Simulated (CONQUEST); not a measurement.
# TiPd in CONQUEST: convergence with k mesh

Input of the first run (k mesh 1 × 1 × 1); the others differ in this setting and in those tied to it:

The input Conquest_input:

```
IO.Title TiPd
IO.Coordinates coords.dat
IO.FractionalAtomicCoords T
IO.Iprint 2
IO.Iprint_init 1
General.NumberOfSpecies 2
General.PseudopotentialType hamann
AtomMove.TypeOfRun static
AtomMove.FullStress T
Grid.GridCutoff 150
DM.SolutionMethod diagon
Diag.MPMesh T
Diag.GammaCentred T
Diag.MPMeshX 1
Diag.MPMeshY 1
Diag.MPMeshZ 1
Diag.kT 0.00183747
minE.SCTolerance 1e-6
SC.MaxIters 100
IO.AtomChargeOutput T
%block ChemicalSpeciesLabel
1 106.420 Pd
2 47.880 Ti
%endblock
```

File coords.dat:

```
    6.0093290763     0.0000000000     0.0000000000
    0.0000000000     6.0093290763     0.0000000000
    0.0000000000     0.0000000000     6.0093290763
2
  0.0022850000   0.0034690000   0.0124700000 1 T T T
  0.5009190000   0.4998440000   0.4887230000 2 T T T
```

Potentials or basis: PseudoDojo NC PBE, DZP, grid cutoff 150 Ha.

Command:

```console
$ OMP_NUM_THREADS=1 Conquest
```

The cell isn't the ideal one: atoms moved at random.

Hardware: 1 thread of AMD EPYC 7B13 (Zen 3), with other jobs on the host.

Question: The values tried are 1 × 1 × 1, 2 × 2 × 2, 3 × 3 × 3, 4 × 4 × 4, 5 × 5 × 5, 6 × 6 × 6, 7 × 7 × 7, 8 × 8 × 8, 10 × 10 × 10, 12 × 12 × 12, loosest first. From which on does the largest force stay within 0.005 eV/Å of the tightest run that finished?

Answer: From 10 × 10 × 10 on.

```
      k mesh  energy less the tightest run, at zero smearing (meV/atom)  pressure (GPa)  largest force (eV/Å)  SCF cycles  CPU time (s)  peak memory (GiB)
   1 × 1 × 1                                                   -2988.69          -21.09                     -          12            50               0.73
   2 × 2 × 2                                                     394.75            6.54                 0.079           9            47               0.73
   3 × 3 × 3                                                      10.49           -0.65                 0.316           8            46               0.73
   4 × 4 × 4                                                     -45.11            0.43                 0.233           8            56               0.73
   5 × 5 × 5                                                      38.89            1.59                 0.281           9            64               0.73
   6 × 6 × 6                                                       4.28            0.43                 0.302           8            83               0.73
   7 × 7 × 7                                                      -6.70            0.58                 0.297           9            96               0.73
   8 × 8 × 8                                                       6.81            0.82                 0.284           8           130               0.73
10 × 10 × 10                                                      -1.06            0.77                 0.290           8           220               0.73
12 × 12 × 12                                                       0.00            0.61                 0.289           9           370               0.72
```

Not settled before the last step: the energy (to 1 meV/atom), the pressure (to 0.1 GPa). Meshes of other sizes hit other points, so gaps and Fermi surfaces needn't settle smoothly. The tightest run that finished is the yardstick and may itself not be fully converged.

Caveat, for the tightest run too: the basis of atomic orbitals isn't converged, which shifts pressures, moduli and gaps.
